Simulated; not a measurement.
# TiRh: the effect of functional

Crystal: TiRh.

```
Rh Ti
1.0
     3.02732    0.00000    0.00000
     0.00000    3.02732    0.00000
     0.00000    0.00000    3.39408
Rh Ti
1 1
Direct
  0.00000 0.00000 0.00000
  0.50000 0.50000 0.50000
```

The cell isn't the ideal one: volume scaled by 1.04.

Alike in all runs:

```yaml
Program: an electronic-structure code
Task: single point
Potentials_or_basis: all-electron LAPW, scalar-relativistic
Cutoff: 256 eV (chosen from the basis error)
Basis_error_allowed: 0.001 eV/atom
k_mesh: 9 × 9 × 8
Occupations: fermi-dirac, width 0.05 eV
Spin: no spin polarisation
```

Question: One run gave: pressure -18.0 GPa. Which functional did it use?
A. LDA
B. PBEsol
C. r2SCAN

Answer: A.

```tsv
functional	pressure (GPa)
LDA	-18.0
PBEsol	-13.1
r2SCAN	-9.9
```

Time and hardware: 3 timed runs behind this (inputs of 2 atoms) took 16 to 21 s of wall time each, on one thread of Intel Xeon at 2.7 GHz. The hosts were shared, so the times are rough. The program was a development build.
